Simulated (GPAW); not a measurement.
Runs of GPAW 26.7.0 on V. The structure is cubic, space group Im-3m (No. 229). Conventional cell: a = 3.029 Å, b = 3.029 Å, c = 3.029 Å, α = 90.00°, β = 90.00°, γ = 90.00°. V (site symmetry m-3m) is surrounded by 8 V at 2.62 Å. 

```csv
level,potentials or basis,optimizer,fmax,max steps,gap on the mesh (eV),pressure (GPa),moment (μB),relaxed volume (Å³/atom)
RPBE+D4,"the program's PAW data sets (release 1.2.1) made for this functional, pw",BFGS,0.02 eV/Å,100,none,0.1,0.00,(b)
PBE+D3(BJ),"GPAW PAW data sets (gpaw-data 1.2.1), pw",FIRE,0.01 eV/Å,100,none,0.0,0.00,12.93
RPBE+D3(BJ),"the program's PAW data sets (release 1.2.1) made for this functional, pw",FIRE,0.05 eV/Å,100,none,-0.4,0.00,10.85
PBEsol+D4,"PAW data sets generated in the run's folder for this functional, pw",BFGS,0.05 eV/Å,100,none,0.3,0.00,12.88
PBEsol+D3(BJ),"PAW data sets generated in the run's folder for this functional, pw",LBFGS,0.01 eV/Å,60,none,0.0,0.00,(a)
```

Alike in all rows: task relaxation of cell and atoms; spin collinear, ferromagnetic start; cell relaxed; k mesh 12 × 12 × 12; cutoff (eV) 600; smearing fermi-dirac 0.05 eV.

Task: Estimate the missing entries.

Result: (a) 12.48; (b) 13.38.

Caveats: each step starts from the last one's moments, so a moment once lost doesn't come back; the real-space grid changes only in steps as the cell moves; pairwise dispersion overbinds metals, which lowers pressure and volume; the volume moved by over 15 % at a fixed basis, so the end points are rough (some runs); the volume moved by -22 % from the deposited cell, more than functionals usually miss (some runs); the volume moved by -10 % from the deposited cell, more than functionals usually miss (some runs).

A gap of «none» marks a metal or a gap under the smearing width.

Wall times: PBEsol+D4 cell relaxation, 47 s; RPBE+D4 cell relaxation, 48 s; PBEsol+D3(BJ) cell relaxation, 53 s; PBE+D3(BJ) cell relaxation, 80 s; RPBE+D3(BJ) cell relaxation, 2.2 min. They ran on one thread of Arm Neoverse V2. This isn't a like-for-like benchmark. The hosts were shared, so the times are rough.
